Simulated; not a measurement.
RbAu:

```
CELL_PARAMETERS angstrom
4.09800 0.00000 0.00000
0.00000 4.09800 0.00000
0.00000 0.00000 4.09800
ATOMIC_POSITIONS crystal
Au 0.00000 0.00000 0.00000
Rb 0.50000 0.50000 0.50000
```

Base run:

```yaml
Program: an electronic-structure code
Functional: LDA
Potentials_or_basis: all-electron LAPW, scalar-relativistic
Cutoff: 131 eV
Density_cutoff: 525 eV
Basis_error_allowed: 0.001 eV/atom
k_mesh: 7 × 7 × 7
Occupations: fermi-dirac, width 0.05 eV
Spin: no spin polarisation
```

Its results: pressure -2.3 GPa.

Q: The run is repeated on the same cell with these changes: functional from LDA to PBEsol. What comes out?

A: Pressure -0.8 GPa.

PBEsol binds less tightly than LDA, so the same cell stands under more pressure.

Not every run made on this cell is shown here.

Timing: two timed runs behind this (inputs of 2 atoms) took 17 s of wall time each, on one thread of Arm Neoverse N1 or Intel Xeon at 2.7 GHz. The hosts were shared with other jobs. The program was a development build.
